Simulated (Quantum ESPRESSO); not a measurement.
# ZrB (Fm-3m) in Quantum ESPRESSO: reference runs

Aim: a first look at ZrB with PBE, on the cell as given and on a disturbed one.

All numbers are computed with Quantum ESPRESSO 7.5; they aren't measurements. Logs are shortened: lines on timing, memory, paths and dates and some standing lists are left out, and cuts for length are marked.

## Step 1: The crystal as given

The structure is cubic, space group Fm-3m (No. 225). The conventional cell has a = 4.650 Å, b = 4.650 Å, c = 4.650 Å, α = 90.00°, β = 90.00°, γ = 90.00°. Zr (site symmetry m-3m) has 6 B at 2.33 Å as nearest neighbours. Around B (site symmetry m-3m) lie 6 Zr at 2.33 Å.

## Step 2: Single point, PBE

pw.in reads:

```
&CONTROL
  calculation = 'scf'
  prefix = 'pwscf'
  outdir = './tmp'
  pseudo_dir = './pseudo'
  tprnfor = .true.
  tstress = .true.
  disk_io = 'low'
/
&SYSTEM
  ibrav = 0
  nat = 2
  ntyp = 2
  ecutwfc = 55
  ecutrho = 440
  nbnd = 13
  occupations = 'smearing'
  smearing = 'fd'
  degauss = 0.00367493
/
&ELECTRONS
  conv_thr = 4d-10
  electron_maxstep = 120
  mixing_beta = 0.5
/
ATOMIC_SPECIES
Zr    91.2240 Zr_pbe_v1.uspp.F.UPF
B     10.8100 b_pbe_v1.4.uspp.F.UPF
CELL_PARAMETERS angstrom
   0.0000000000    2.3250000000    2.3250000000
   2.3250000000    0.0000000000    2.3250000000
   2.3250000000    2.3250000000    0.0000000000
ATOMIC_POSITIONS crystal
Zr     0.0000000000    0.0000000000    0.0000000000
B      0.5000000000    0.5000000000    0.5000000000
K_POINTS automatic
10 10 10 0 0 0
```

pp_density.in reads:

```
&INPUTPP
  prefix = 'pwscf'
  outdir = './tmp'
  filplot = 'density.dat'
  plot_num = 0
/
&PLOT
  nfile = 1
  filepp(1) = 'density.dat'
  iflag = 3
  output_format = 6
  fileout = 'density.cube'
/
```

pp_potential.in reads:

```
&INPUTPP
  prefix = 'pwscf'
  outdir = './tmp'
  filplot = 'potential.dat'
  plot_num = 11
/
&PLOT
  nfile = 1
  filepp(1) = 'potential.dat'
  iflag = 3
  output_format = 6
  fileout = 'potential.cube'
/
```

Potentials or basis: SSSP 1.3 efficiency PBE.

On the command line:

```
OMP_NUM_THREADS=1 pw.x -in pw.in > pw.out
OMP_NUM_THREADS=1 pp.x -in pp_density.in > pp_density.out
OMP_NUM_THREADS=1 pp.x -in pp_potential.in > pp_potential.out
```

pw.out:

```text
This program is part of the open-source Quantum ESPRESSO suite
     for quantum simulation of materials; please cite
         "P. Giannozzi et al., J. Phys.:Condens. Matter 21 395502 (2009);
         "P. Giannozzi et al., J. Phys.:Condens. Matter 29 465901 (2017);
         "P. Giannozzi et al., J. Chem. Phys. 152 154105 (2020);
     in publications or presentations arising from this work. More details at

     Message from routine setup:
     using ibrav=0 with symmetry is DISCOURAGED, use correct ibrav instead

     Subspace diagonalization in iterative solution of the eigenvalue problem:
     a serial algorithm will be used

     G-vector sticks info
     --------------------
     sticks:   dense  smooth     PW     G-vecs:    dense   smooth      PW
     Sum        1159     583    187                26469     9377    1687

     Using Slab Decomposition

     bravais-lattice index     =            0
     lattice parameter (alat)  =       6.2135  a.u.
     unit-cell volume          =     169.6272 (a.u.)^3
     number of atoms/cell      =            2
     number of atomic types    =            2
     number of electrons       =        15.00
     number of Kohn-Sham states=           13
     kinetic-energy cutoff     =      55.0000  Ry
     charge density cutoff     =     440.0000  Ry
     scf convergence threshold =      4.0E-10
     mixing beta               =       0.5000
     number of iterations used =            8  plain     mixing
     Exchange-correlation=  SLA  PW   PBX  PBC
                           (   1   4   3   4   0   0   0)

     celldm(1)=   6.213507  celldm(2)=   0.000000  celldm(3)=   0.000000
     celldm(4)=   0.000000  celldm(5)=   0.000000  celldm(6)=   0.000000

     crystal axes: (cart. coord. in units of alat)
               a(1) = (   0.000000   0.707107   0.707107 )
               a(2) = (   0.707107   0.000000   0.707107 )
               a(3) = (   0.707107   0.707107   0.000000 )

     reciprocal axes: (cart. coord. in units 2 pi/alat)
               b(1) = ( -0.707107  0.707107  0.707107 )
               b(2) = (  0.707107 -0.707107  0.707107 )
               b(3) = (  0.707107  0.707107 -0.707107 )

     PseudoPot. # 1 for Zr read from file:
     Zr_pbe_v1.uspp.F.UPF
     Pseudo is Ultrasoft + core correction, Zval = 12.0
     Generated by new atomic code, or converted to UPF format
     Using radial grid of  887 points,  6 beta functions with:
                l(1) =   0
                l(2) =   0
                l(3) =   1
                l(4) =   1
                l(5) =   2
                l(6) =   2
     Q(r) pseudized with  6 coefficients,  rinner =    1.200   1.200   1.200
                                                       1.200   1.200

     PseudoPot. # 2 for B  read from file:
     b_pbe_v1.4.uspp.F.UPF
     Pseudo is Ultrasoft + core correction, Zval =  3.0
     Generated by new atomic code, or converted to UPF format
     Using radial grid of  781 points,  4 beta functions with:
                l(1) =   0
                l(2) =   0
                l(3) =   1
                l(4) =   1
     Q(r) pseudized with  8 coefficients,  rinner =    1.100   1.100   1.100

     atomic species   valence    mass     pseudopotential
     Zr               12.00    91.22400     Zr( 1.00)
     B                 3.00    10.81000     B ( 1.00)

     48 Sym. Ops., with inversion, found

   Cartesian axes

     site n.     atom                  positions (alat units)
         1        Zr     tau(   1) = (   0.0000000   0.0000000   0.0000000  )
         2        B      tau(   2) = (   0.7071068   0.7071068   0.7071068  )

     number of k points=    47  Fermi-Dirac smearing, width (Ry)=  0.0037
                       cart. coord. in units 2pi/alat
        k(    1) = (   0.0000000   0.0000000   0.0000000), wk =   0.0020000
        k(    2) = (   0.0707107   0.0707107  -0.0707107), wk =   0.0160000
        k(    3) = (   0.1414214   0.1414214  -0.1414214), wk =   0.0160000
        k(    4) = (   0.2121320   0.2121320  -0.2121320), wk =   0.0160000
        k(    5) = (   0.2828427   0.2828427  -0.2828427), wk =   0.0160000
        k(    6) = (  -0.3535534  -0.3535534   0.3535534), wk =   0.0080000
[... 39 lines left out ...]
        k(   46) = (  -0.0707107  -0.3535534   0.6363961), wk =   0.0480000
        k(   47) = (  -0.7071068   0.2828427   0.0000000), wk =   0.0240000

     Dense  grid:    26469 G-vectors     FFT dimensions: (  45,  45,  45)

     Smooth grid:     9377 G-vectors     FFT dimensions: (  30,  30,  30)

     Initial potential from superposition of free atoms

     starting charge      14.9976, renormalised to      15.0000

     negative rho (up, down):  6.020E-02 0.000E+00
     Starting wfcs are   17 randomized atomic wfcs

     Self-consistent Calculation

     iteration #  1     ecut=    55.00 Ry     beta= 0.50
     Davidson diagonalization with overlap
     ethr =  1.00E-02,  avg # of iterations =  2.8

     negative rho (up, down):  6.154E-02 0.000E+00

     total energy              =    -105.51819237 Ry
     estimated scf accuracy    <       0.18957104 Ry

     iteration #  2     ecut=    55.00 Ry     beta= 0.50
     Davidson diagonalization with overlap
     ethr =  1.26E-03,  avg # of iterations =  2.0

     negative rho (up, down):  6.220E-02 0.000E+00

     total energy              =    -105.57119683 Ry
     estimated scf accuracy    <       0.01403354 Ry
[... 55 lines left out ...]
     iteration #  9     ecut=    55.00 Ry     beta= 0.50
     Davidson diagonalization with overlap
     ethr =  5.66E-12,  avg # of iterations =  2.5

     negative rho (up, down):  6.293E-02 0.000E+00

     total energy              =    -105.57368932 Ry
     estimated scf accuracy    <          4.6E-10 Ry

     iteration # 10     ecut=    55.00 Ry     beta= 0.50
     Davidson diagonalization with overlap
     ethr =  3.07E-12,  avg # of iterations =  2.0

     negative rho (up, down):  6.293E-02 0.000E+00

     End of self-consistent calculation

          k = 0.0000 0.0000 0.0000 (  1211 PWs)   bands (ev):

   -32.0896  -9.8355  -9.8355  -9.8355   6.3642  16.6191  16.6191  16.6191
    18.3957  18.3957  18.4958  18.4958  18.4958

          k = 0.0707 0.0707-0.0707 (  1191 PWs)   bands (ev):

   -32.0782  -9.9335  -9.8446  -9.8446   6.6364  15.8471  16.3129  16.3129
    17.2899  17.2899  18.8730  20.4453  20.4453

          k = 0.1414 0.1414-0.1414 (  1173 PWs)   bands (ev):

   -32.0484 -10.1823  -9.8682  -9.8682   7.3852  14.4964  15.0955  15.0955
    17.8062  17.8062  19.3495  22.6960  22.6960

          k = 0.2121 0.2121-0.2121 (  1164 PWs)   bands (ev):

   -32.0112 -10.4759  -9.8970  -9.8970   8.4393  13.1677  14.0986  14.0986
    18.8206  18.8206  19.9198  25.0056  25.0056
[... 38 lines left out ...]
   -31.9693 -10.7205 -10.0043  -9.9296  10.0769  11.4201  13.4277  13.6057
    19.8570  20.2287  21.5136  24.3530  26.1437

          k =-0.1414-0.2828 0.2828 (  1167 PWs)   bands (ev):

   -31.9934 -10.5484  -9.9943  -9.8951   8.9722  12.5559  13.7397  14.0128
    18.7037  19.6616  20.8140  24.3669  26.1133

          k =-0.0707-0.2121 0.2121 (  1173 PWs)   bands (ev):

   -32.0284 -10.2924  -9.9585  -9.8617   7.9037  13.8500  14.4413  14.6366
    17.6625  18.9714  20.0406  22.3417  24.7830

          k = 0.0000-0.1414 0.1414 (  1175 PWs)   bands (ev):

   -32.0607 -10.0545  -9.9018  -9.8423   7.0634  15.2305  15.3526  15.4800
    17.0059  18.2119  19.5241  20.6760  22.5114

          k = 0.2828 0.0000 0.0000 (  1170 PWs)   bands (ev):

   -32.0346 -10.1532  -9.9512  -9.9512   7.6142  13.6378  15.2576  16.1624
    16.1624  18.9285  20.7211  20.7211  23.9071

          k = 0.3536 0.0707-0.0707 (  1167 PWs)   bands (ev):

   -32.0060 -10.3385  -9.9955  -9.9939   8.2276  12.9579  14.5010  15.7185
    16.6360  19.4894  21.2556  21.8979  25.2231

          k = 0.4243 0.1414-0.1414 (  1160 PWs)   bands (ev):

   -31.9757 -10.5349 -10.0545 -10.0188   8.9605  12.4126  13.9131  14.8868
    17.4706  20.4512  21.6363  23.3181  25.9498

          k =-0.2121-0.4950 0.4950 (  1164 PWs)   bands (ev):

   -31.9553 -10.6539 -10.1266 -10.0125   9.6591  11.8562  13.7388  14.1927
    18.5269  20.7630  21.7758  24.8996  25.3113

          k =-0.1414-0.4243 0.4243 (  1163 PWs)   bands (ev):

   -31.9529 -10.6586 -10.1784  -9.9790  10.1000  11.4597  13.7362  13.7875
    19.8028  20.0461  21.4344  25.1953  26.0105

          k =-0.0707-0.3536 0.3536 (  1167 PWs)   bands (ev):

   -31.9694 -10.5616 -10.1754  -9.9306   9.6538  11.9089  13.7078  13.8056
    18.9781  20.6422  21.3585  23.6344  25.9875

          k = 0.0000-0.2828 0.2828 (  1169 PWs)   bands (ev):

   -31.9982 -10.4217 -10.0926  -9.8857   8.7428  12.8796  13.9437  14.0785
    18.0961  20.3297  20.8536  22.5511  26.8037

          k = 0.4243 0.0000 0.0000 (  1170 PWs)   bands (ev):

   -31.9849 -10.4166 -10.0534 -10.0534   8.3602  12.8866  14.3731  16.4040
    16.4040  19.4678  21.8251  21.8251  25.7042

          k = 0.4950 0.0707-0.0707 (  1170 PWs)   bands (ev):

   -31.9608 -10.5383 -10.1180 -10.0877   8.5760  13.0337  13.9422  16.0560
    16.8729  20.3246  21.9242  22.1701  26.3484

          k =-0.1414-0.5657 0.5657 (  1166 PWs)   bands (ev):

   -31.9428 -10.5971 -10.2269 -10.0858   8.9120  12.9240  13.8476  15.2373
    17.5506  21.0515  21.8298  23.0125  25.9013
[... 8 lines left out ...]
   -31.9481 -10.5181 -10.3595  -9.9894   9.8259  11.9043  13.7354  13.9707
    19.6294  19.8454  21.8660  23.6401  26.8742

          k = 0.5657 0.0000 0.0000 (  1162 PWs)   bands (ev):

   -31.9443 -10.6176 -10.1352 -10.1352   8.3362  13.6879  13.7799  16.9176
    16.9176  19.9629  21.8840  21.8840  26.4064

          k =-0.0707-0.6364 0.6364 (  1162 PWs)   bands (ev):

   -31.9326 -10.6524 -10.1978 -10.1442   8.3849  13.5631  14.1004  16.4674
    17.1879  20.9446  21.6609  21.7540  25.6141

          k = 0.0000-0.5657 0.5657 (  1152 PWs)   bands (ev):

   -31.9302 -10.5969 -10.3158 -10.1113   8.7511  13.2413  14.0884  15.4499
    17.5184  21.0472  21.8969  22.9216  24.9834

          k =-0.7071 0.0000 0.0000 (  1162 PWs)   bands (ev):

   -31.9287 -10.6919 -10.1663 -10.1663   8.1962  13.5740  14.3848  17.2265
    17.2265  20.1698  21.6288  21.6288  25.3616

          k = 0.2828 0.1414 0.0000 (  1166 PWs)   bands (ev):

   -32.0246 -10.2628  -9.9906  -9.8977   7.9286  13.4853  14.6407  15.1355
    17.0704  19.2741  20.6292  21.6103  24.7816

          k = 0.3536 0.2121-0.0707 (  1176 PWs)   bands (ev):

   -31.9920 -10.4657 -10.0636  -9.9279   8.8058  12.6125  14.0058  14.4185
    17.8238  20.1688  21.1718  22.9969  26.1310

          k =-0.2828-0.4243 0.5657 (  1162 PWs)   bands (ev):

   -31.9655 -10.6336 -10.0999  -9.9657   9.7012  11.7826  13.6912  13.9484
    18.8263  20.5882  21.5522  24.5941  25.3728
[... 13 lines left out ...]
   -31.9554 -10.5636 -10.1863 -10.0473   9.1357  12.5450  13.7812  14.7019
    17.9392  20.9772  21.7808  22.9575  26.1326

          k =-0.1414-0.4243 0.5657 (  1171 PWs)   bands (ev):

   -31.9428 -10.5988 -10.2610 -10.0540   9.5390  12.2334  13.7845  14.2641
    18.8710  20.4200  21.6707  24.5801  25.5331

          k =-0.0707-0.3536 0.4950 (  1171 PWs)   bands (ev):

   -31.9467 -10.5682 -10.2918 -10.0197   9.7359  12.0074  13.7370  14.0435
    19.4434  20.0438  21.6837  24.0343  26.2309

          k = 0.0000-0.2828 0.4243 (  1165 PWs)   bands (ev):

   -31.9655 -10.5216 -10.2168  -9.9676   9.4477  12.1567  13.7844  14.0511
    18.5161  20.9468  21.6589  22.8391  26.2524

          k =-0.1414-0.5657 0.7071 (  1171 PWs)   bands (ev):

   -31.9428 -10.5971 -10.1857 -10.1246   8.6302  13.4652  13.6895  15.6436
    17.5046  21.0479  21.8714  21.8968  26.1757

          k =-0.0707-0.4950 0.6364 (  1169 PWs)   bands (ev):

   -31.9326 -10.5786 -10.2958 -10.1307   8.8940  13.2856  13.8777  14.8751
    18.1520  21.0009  21.7426  22.8151  25.2973

          k =-0.0000-0.4243 0.5657 (  1161 PWs)   bands (ev):

   -31.9341 -10.4727 -10.4375 -10.0862   9.3249  12.7343  13.8213  14.3754
    18.8678  20.2443  21.9096  23.9764  25.0044

          k =-0.7071 0.1414 0.0000 (  1164 PWs)   bands (ev):

   -31.9287 -10.6437 -10.2185 -10.1704   8.4785  13.5453  14.2196  15.7072
    17.7753  21.4524  21.5308  21.6330  25.2338

          k =-0.1414-0.4243 0.7071 (  1175 PWs)   bands (ev):

   -31.9389 -10.5359 -10.3157 -10.1004   9.2703  12.8491  13.6500  14.3749
    18.8623  20.5588  21.8585  22.9775  25.8027

          k =-0.0707-0.3536 0.6364 (  1166 PWs)   bands (ev):

   -31.9326 -10.4928 -10.3885 -10.1303   9.3217  12.9433  13.7429  14.1765
    19.6402  19.8266  21.7096  23.6473  24.9902

          k =-0.7071 0.2828 0.0000 (  1164 PWs)   bands (ev):

   -31.9287 -10.5155 -10.3531 -10.1772   9.0654  13.6090  13.8748  13.9978
    19.1156  20.5924  21.6398  22.8482  24.8958

     the Fermi energy is    14.6841 ev

!    total energy              =    -105.57368932 Ry
     estimated scf accuracy    <          3.0E-12 Ry
     smearing contrib. (-TS)   =      -0.00064122 Ry
     internal energy E=F+TS    =    -105.57304810 Ry

     The total energy is F=E-TS. E is the sum of the following terms:
     one-electron contribution =      -8.24044035 Ry
     hartree contribution      =      12.38896069 Ry
     xc contribution           =     -20.96265607 Ry
     ewald contribution        =     -88.75891237 Ry

     convergence has been achieved in  10 iterations

     negative rho (up, down):  6.293E-02 0.000E+00

     Forces acting on atoms (cartesian axes, Ry/au):

     atom    1 type  1   force =    -0.00000000    0.00000000    0.00000000
     atom    2 type  2   force =    -0.00000000    0.00000000    0.00000000

     Total force =     0.000000     Total SCF correction =     0.000000

     Computing stress (Cartesian axis) and pressure

     negative rho (up, down):  6.293E-02 0.000E+00
          total   stress  (Ry/bohr**3)                   (kbar)     P=      343.43
   0.00233461   0.00000000  -0.00000000          343.43        0.00       -0.00
   0.00000000   0.00233461  -0.00000000            0.00      343.43       -0.00
   0.00000000   0.00000000   0.00233461            0.00        0.00      343.43

=------------------------------------------------------------------------------=
   JOB DONE.
=------------------------------------------------------------------------------=
```

Wall time 21 s (1 thread of AMD EPYC 7R43 (Zen 3), shared host); peak memory 0.16 GiB.

What came out:

| Property | Result |
| --- | --- |
| Free energy | -1436.4032 eV |
| Pressure | 34.3 GPa |
| Band gap on the k mesh | none (metal or under the smearing width) |

Levels at points of the mesh, in eV from the Fermi level:
| k point | band 6 | band 7 | band 8 | band 9 | band 10 | band 11 |
| --- | --- | --- | --- | --- | --- | --- |
| (0.00, 0.00, 0.00) | 1.94 | 1.94 | 1.94 | 3.71 | 3.71 | 3.81 |
| (0.00, 0.00, -0.50) | -3.61 | -1.41 | -1.41 | 5.78 | 5.78 | 7.38 |
| (0.00, -0.50, -0.50) | -1.11 | -0.30 | 2.54 | 2.54 | 5.49 | 6.94 |

Caveat: the pressure on the cell as given is tens of GPa.

(Continued in part 2 of 2.)
